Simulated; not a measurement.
TePd:

```
CELL_PARAMETERS angstrom
4.15210 0.00000 0.00000
-2.07605 3.59582 0.00000
0.00000 0.00000 5.67190
ATOMIC_POSITIONS crystal
Te 0.66667 0.33333 0.75000
Te 0.33333 0.66667 0.25000
Pd 0.00000 0.00000 0.50000
Pd 0.00000 0.00000 0.00000
```

Program: an electronic-structure code. Alike in all runs: potentials or basis built-in PAW; no spin polarisation; cell as given; k mesh 7 × 7 × 5; smearing fermi-dirac 0.05 eV.

Q: Order these runs on this cell by their pressure, lowest first.
A. level LDA; cutoff (eV) 420; points for each segment of the path 14
B. level r2SCAN; cutoff (eV) 500; points for each segment of the path 14
C. level PBEsol+U; U Pd d U = 3 eV; cutoff (eV) 420; hubbard projectors ortho-atomic (the default); double counting fll (the default)

A: A (-3.4 GPa), C (-0.8 GPa), B (3.1 GPa).

Caveats: the PAW data sets come from PBE, with cores solved anew for the run's functional, which leaves a small shift of forces and pressure; U without spin polarisation on a metal has little footing (some runs); the U is typed as a test and isn't derived for this compound (some runs).

Not every run made on this cell is shown here.

Time and hardware: 3 timed runs behind this (inputs of 4 atoms) needed 12 to 19 s of wall time each, on 1 to 2 threads of various AMD EPYC, Arm Neoverse and Intel Xeon processors. The hosts were shared, so the times are rough. The program was a development build.
